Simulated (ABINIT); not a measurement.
# Si (I4_1/amd) in ABINIT: single point with PBEsol

Aim: the single point of Si with PBEsol.

All numbers are computed with ABINIT 10.8.3 (patched build); they aren't measurements. Logs are shortened: lines on timing, memory, paths and dates and some standing lists are left out, and cuts for length are marked. The log counts tension as positive stress, the text compression.

## Step 1: Starting point

The structure is tetragonal, space group I4_1/amd (No. 141). The conventional cell has a = 4.743 Å, b = 4.743 Å, c = 2.659 Å, α = 90.00°, β = 90.00°, γ = 90.00°. Si (site symmetry -4m2) has 6 Si at 2.46 to 2.66 Å as nearest neighbours.

This isn't the form of Si at room conditions, which is diamond.

## Step 2: Single point, PBEsol

Contents of run.abi:

```
# Pseudopotentials
pp_dirpath "./"
pseudos "Si.upf"

# Structure
acell 3*1.0
rprim
    -4.4812441950     4.4812441950     2.5119475339
     4.4812441950    -4.4812441950     2.5119475339
     4.4812441950     4.4812441950    -2.5119475339
ntypat 1
znucl 14
natom 2
typat 1 1
xred
     0.5000000000     0.5000000000     0.0000000000
     0.2500000000     0.7500000000     0.5000000000

# Plane-wave basis
ecut 14.0

# k points
kptopt 1
ngkpt 8 8 8
nshiftk 1
shiftk 0.0 0.0 0.0

# Exchange and correlation
ixc -116133

# Bands and occupations
nband 8
occopt 3
tsmear 0.00183747

# SCF cycle
nstep 100
tolvrs 1.0e-10

# Output
iomode 3
prtwf 0
prtden 0
prteig 0
prtebands 0
enunit 2
```

Potentials or basis: PseudoDojo NC SR PBEsol v0.4.1 standard.

Run with:

```
$ abinit run.abi > log 2>&1
```

run.abo:

```text
.Version 10.8.3 of ABINIT
 Symmetries : space group I4_1/a m d (#141); Bravais tI (body-center tetrag.)
================================================================================
 Values of the parameters that define the memory need of the present run
     intxc =       0    ionmov =       0      iscf =       7    lmnmax =       6
     lnmax =       6     mgfft =      24  mpssoang =       3    mqgrid =    3001
     natom =       2  nloc_mem =       1    nspden =       1   nspinor =       1
    nsppol =       1      nsym =      16    n1xccc =    2501    ntypat =       1
    occopt =       3   xclevel =       2
       mpw =         516          nfft =       13824          nkpt =          59
================================================================================
================================================================================

--------------------------------------------------------------------------------
------------- Echo of variables that govern the present computation ------------
--------------------------------------------------------------------------------
 -outvars: echo values of preprocessed input variables --------
            acell      1.0000000000E+00  1.0000000000E+00  1.0000000000E+00 Bohr
              amu      2.80855000E+01
             ecut      1.40000000E+01 Hartree
           enunit           2
                       outvar_i_n : Printing only first  50 k-points.
              ixc     -116133
                       outvar_i_n : Printing only first  50 k-points.
         kptrlatt        8    0    0      0    8    0      0    0    8
          kptrlen      4.01911605E+01
            natom           2
            nband           8
            ngfft          24      24      24
             nkpt          59
            nstep         100
             nsym          16
           ntypat           1
                       prtocc : prtvol=0, do not print more k-points.
           occopt           3
           prtden           0
        prtebands           0
           prteig           0
            prtwf           0
            rprim     -4.4812441950E+00  4.4812441950E+00  2.5119475339E+00
                       4.4812441950E+00 -4.4812441950E+00  2.5119475339E+00
                       4.4812441950E+00  4.4812441950E+00 -2.5119475339E+00
          spgroup         141
           tolvrs      1.00000000E-10
           tsmear      1.83747000E-03 Hartree
            typat      1  1
                       outvars : Printing only first  50 k-points.
           xangst     -5.3067824853E-17  1.5366074069E-16  1.3292653890E+00
                       2.3713723029E+00  0.0000000000E+00  6.6463269451E-01
            xcart     -1.0028365507E-16  2.9037671621E-16  2.5119475339E+00
                       4.4812441950E+00  0.0000000000E+00  1.2559737669E+00
             xred      5.0000000000E-01  5.0000000000E-01  2.1209852985E-17
                       2.5000000000E-01  7.5000000000E-01  5.0000000000E-01
            znucl       14.00000

================================================================================

 chkinp: Checking input parameters for consistency.

[... 86 lines left out ...]

 ----iterations are completed or convergence reached----

 Mean square residual over all n,k,spin=   64.256E-08; max=  65.609E-06
 reduced coordinates (array xred) for    2 atoms
       0.500000000000      0.500000000000      0.000000000000
       0.250000000000      0.750000000000      0.500000000000
 rms dE/dt=  0.0000E+00; max dE/dt=  0.0000E+00; dE/dt below (all hartree)
    1       0.000000000000      0.000000000000      0.000000000000
    2       0.000000000000      0.000000000000      0.000000000000

 cartesian coordinates (angstrom) at end:
    1     -0.00000000000000     0.00000000000000     1.32926538902208
    2      2.37137230287659     0.00000000000000     0.66463269451104

 cartesian forces (hartree/bohr) at end:
    1     -0.00000000000000    -0.00000000000000    -0.00000000000000
    2     -0.00000000000000    -0.00000000000000    -0.00000000000000
 frms,max,avg= 0.0000000E+00 0.0000000E+00   0.000E+00  0.000E+00  0.000E+00 h/b

 cartesian forces (eV/Angstrom) at end:
    1     -0.00000000000000    -0.00000000000000    -0.00000000000000
    2     -0.00000000000000    -0.00000000000000    -0.00000000000000
 frms,max,avg= 0.0000000E+00 0.0000000E+00   0.000E+00  0.000E+00  0.000E+00 e/A
 length scales=  1.000000000000  1.000000000000  1.000000000000 bohr
              =  0.529177210544  0.529177210544  0.529177210544 angstroms
 Fermi (or HOMO) energy (hartree) =   0.28667   Average Vxc (hartree)=  -0.39946
 Eigenvalues (hartree) for nkpt=  59  k points:
 kpt#   1, nband=  8, wtk=  0.00195, kpt=  0.0000  0.0000  0.0000 (reduced coord)
  -0.22600    0.19548    0.19548    0.22140    0.34048    0.56305    0.61978    0.62026
      occupation numbers for kpt#   1
   2.00000    2.00000    2.00000    2.00000    0.00000    0.00000    0.00000    0.00000
 prteigrs : prtvol=0 or 1, do not print more k-points.

 Fermi (or HOMO) energy (eV) =   7.80068   Average Vxc (eV)= -10.86997
 Eigenvalues (   eV  ) for nkpt=  59  k points:
 kpt#   1, nband=  8, wtk=  0.00195, kpt=  0.0000  0.0000  0.0000 (reduced coord)
  -6.14966    5.31937    5.31937    6.02453    9.26505   15.32148   16.86515   16.87820
 prteigrs : prtvol=0 or 1, do not print more k-points.

--- !EnergyTerms
iteration_state     : {dtset: 1, }
comment             : Components of total free energy in Hartree
kinetic             :  3.13846345469550E+00
hartree             :  8.37411044506502E-02
xc                  : -3.12789155504360E+00
Ewald energy        : -9.82209177547456E+00
psp_core            :  6.23639518214154E-01
local_psp           : -5.63419255917446E-01
non_local_psp       :  1.21887410354419E+00
internal            : -8.44868440553111E+00
'-kT*entropy'       : -3.34297333335163E-04
total_energy        : -8.44901870286444E+00
total_energy_eV     : -2.29909511323162E+02
band_energy         :  6.62754676242540E-01
...

 Cartesian components of stress tensor (hartree/bohr^3)
  sigma(1 1)= -2.12311826E-05  sigma(3 2)=  0.00000000E+00
  sigma(2 2)= -2.12311826E-05  sigma(3 1)=  0.00000000E+00
  sigma(3 3)= -3.79411613E-05  sigma(2 1)=  0.00000000E+00

-Cartesian components of stress tensor (GPa)         [Pressure=  7.8852E-01 GPa]
- sigma(1 1)= -6.24642958E-01  sigma(3 2)=  0.00000000E+00
- sigma(2 2)= -6.24642958E-01  sigma(3 1)=  0.00000000E+00
- sigma(3 3)= -1.11626750E+00  sigma(2 1)=  0.00000000E+00

== END DATASET(S) ==============================================================
================================================================================

 -outvars: echo values of variables after computation  --------
            acell      1.0000000000E+00  1.0000000000E+00  1.0000000000E+00 Bohr
           etotal     -8.4490187029E+00
            fcart     -0.0000000000E+00 -0.0000000000E+00 -0.0000000000E+00
                      -0.0000000000E+00 -0.0000000000E+00 -0.0000000000E+00
            rprim     -4.4812441950E+00  4.4812441950E+00  2.5119475339E+00
                       4.4812441950E+00 -4.4812441950E+00  2.5119475339E+00
                       4.4812441950E+00  4.4812441950E+00 -2.5119475339E+00
           strten     -2.1231182597E-05 -2.1231182597E-05 -3.7941161307E-05
                       0.0000000000E+00  0.0000000000E+00  0.0000000000E+00
           xangst     -5.3067824853E-17  1.5366074069E-16  1.3292653890E+00
                       2.3713723029E+00  0.0000000000E+00  6.6463269451E-01
             xred      5.0000000000E-01  5.0000000000E-01  2.1209852985E-17
                       2.5000000000E-01  7.5000000000E-01  5.0000000000E-01
 Calculation completed.
```

Run time: 4.8 s. Hardware: 1 thread of Arm Neoverse V2, shared host; peak memory 0.06 GiB.

What came out:

```yaml
Free_energy: -229.9095 eV
Pressure: 0.8 GPa
Band_gap_on_the_k_mesh: none (metal or under the smearing width)
Valence_electrons_inside_the_program's_atomic_spheres: Si 1.73 (radii [1.0584] Å)
```

Stress tensor (GPa, compression positive):
```
0.62 0.00 0.00
0.00 0.62 0.00
0.00 0.00 1.12
```

Caveat: the cutoff is short for stress, so the pressure is rough.
